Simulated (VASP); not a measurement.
# What a plain VASP input misses: self-consistent run

Plain means here: the program's defaults. The error is the difference from a run with the tightest settings of the same material.

| Material | Functional | Tolerance | Levels at the zone centre: error (eV) | Worst error over its tolerance |
|---|---|---|---|---|
| MgSe (Fm-3m) | PBEsol | levels at the zone centre within 0.01 eV | 0.019 | 1.9 |
| NaCl (Fm-3m) | TPSS | levels at the zone centre within 0.01 eV | 0.004 | 0.42 |
| CNH (molecule in box) | PBEsol | levels at the zone centre within 0.01 eV | 0.058 | 5.8 |
| AgI (F-43m) | LAK | levels at the zone centre within 0.003 eV | 0.0169 | 5.6 |
| AgI (P6_3mc) | PBEsol | levels at the zone centre within 0.01 eV | 0.007 | 0.72 |
| GaS (P6_3/mmc) | vdW-DF2 | levels at the zone centre within 0.01 eV | 0.015 | 1.5 |
| Li₂O (Fm-3m) | SCAN | levels at the zone centre within 0.01 eV | 0.005 | 0.46 |
| SrO (Fm-3m) | LDA | levels at the zone centre within 0.003 eV | 0.0039 | 1.3 |
| AlN (Fm-3m) | LDA | levels at the zone centre within 0.05 eV | 0.005 | 0.092 |
| AlAs (F-43m) | PBE | levels at the zone centre within 0.01 eV | 0.015 | 1.5 |

6 of the 10 plain inputs miss the tolerance; the largest miss is CNH (molecule in box), at 5.8 times it.

## A tuned input: CNH (molecule in box), self-consistent run

PBEsol; PAW potentials C, N, H (PBE set).

INCAR:
```
ADDGRID = F
ALGO = Normal
EDIFF = 1E-6
EFERMI = MIDGAP
ENCUT = 460
GGA = PS
GGA_COMPAT = F
ISIF = 0
ISMEAR = 0
LASPH = T
LCHARG = F
LREAL = Auto
LWAVE = F
NELM = 120
NELMDL = -8
PREC = Accurate
ROPT = -0.005 -0.005 -0.005
SIGMA = 0.03
```

KPOINTS:
```
k-points
0
Gamma
  1 1 1
```

POSCAR:
```
HCN
1.0
   10.0000000000      0.0000000000      0.0000000000
    0.0000000000     12.0000000000      0.0000000000
    0.0000000000      0.0000000000     10.0000000000
C N H
1 1 1
Direct
    0.5004600000      0.4987000000      0.5025550000
    0.5262200000      0.5891500000      0.5286350000
    0.4763800000      0.4143500000      0.4781650000
```

Commands:
```
cat potpaw_PBE.64/C/POTCAR potpaw_PBE.64/N/POTCAR potpaw_PBE.64/H/POTCAR > POTCAR
mpirun -np 1 vasp_gam > vasp.out
```

Run times: 10 timed runs behind this (inputs of 2 to 8 atoms) took 4.7 to 68 min of wall time each (median 14 min), on one MPI rank of various Intel Xeon processors. For example: LDA relaxation (2 runs, 2 atoms), 4.7 to 4.8 min each; PBEsol relaxation with spin-orbit coupling (2 atoms), 6 min; LAK relaxation (2 atoms), 17 min; TPSS relaxation (2 atoms), 18 min; SCAN relaxation (3 atoms), 29 min; vdW-DF2 relaxation (8 atoms), 68 min. Launch command of the longest: `mpirun -np 1 vasp_std > vasp.out`. The times give a sense of scale, and aren't a controlled comparison. The hosts were shared with other jobs, which can slow a run.
